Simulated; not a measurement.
Clean, relaxed (101) surface of Sn, space group I4/mmm (No. 139) (top face towards +c; held atoms: 1, 2, 3, 4, 5, 6):

```xyz
18
Lattice="9.7699 0.0000 0.0000 -3.2566 6.0108 0.0000 0.0000 0.0000 21.4745" Properties=species:S:1:pos:R:3 pbc="T T T"
Sn    0.0000    1.7645    8.0000
Sn   -1.6283    4.7698    8.0000
Sn    3.2566    1.7645    8.0000
Sn    1.6283    4.7698    8.0000
Sn    6.5133    1.7645    8.0000
Sn    4.8850    4.7698    8.0000
Sn    0.0000    3.6792   10.5296
Sn    1.6283    0.6738   10.5296
Sn    3.2566    3.6792   10.5296
Sn    4.8850    0.6738   10.5296
Sn    6.5133    3.6792   10.5296
Sn    8.1416    0.6738   10.5296
Sn    0.0000    5.6162   13.0617
Sn    1.6283    2.6108   13.0617
Sn    3.2566    5.6162   13.0617
Sn    4.8850    2.6108   13.0617
Sn    6.5133    5.6162   13.0617
Sn    8.1416    2.6108   13.0617
```

Computed with DFT PBE+D3(BJ), scalar-relativistic, plane waves, PAW. Plane waves to 420 eV, a k mesh through Γ of 2×3×1 on the computed 28-atom cell and Gaussian smearing (0.10 eV); no spin polarisation. The cell repeats along c with a dipole correction in the vacuum.

ethylene glycol is put on the top face, one molecule per 58.7 Å², and relaxed from 2 starts; the cell is lengthened along c to keep the vacuum. E_ads is per molecule, from the clean relaxed slab and the free relaxed molecule; negative means bound; no zero-point or thermal terms, forces under 0.04 eV/Å, and the free molecule is spin-polarised where open-shell. Heights count from the highest slab atom. Δp counts per cell along +c.

| start | E_ads (eV) | molecule | lowest atom's height (Å) | shortest contact | Δφ top (eV) | Δp (e·Å) |
| --- | --- | --- | --- | --- | --- | --- |
| upright, lowest atom H over a hollow Sn-Sn-Sn site | -0.26 | whole | 2.34 | H–Sn 2.91 Å | +1.10 | -0.357 |
| flat, lowest atom H over a hollow Sn-Sn-Sn site | -0.42 | whole | 2.54 | H–Sn 2.93 Å | -0.11 | +0.038 |

Each end is the local minimum that its start leads to.

The reference crystal is a form of Sn, which isn't its usual structure.

Wall-clock times, where recorded: PBE+D3(BJ) cell relaxation, 2.8 s; PBE+D3(BJ) single point (3 runs, 10 to 28 atoms), 6.6 to 46 s each; PBE+D3(BJ) relaxation (3 runs, 18 to 28 atoms), 5.5 to 13 min each. They ran on 4 threads of various AMD EPYC, Arm Neoverse and Intel Xeon processors. Launch command of the longest: `dft run input.yaml --threads 4 --pin off --max-ram 10240MiB --backend cpu --events-out ev --progress --plain --runs-dir out`. Each time covers all that its run computed. The hosts were shared, and the program was a development build.
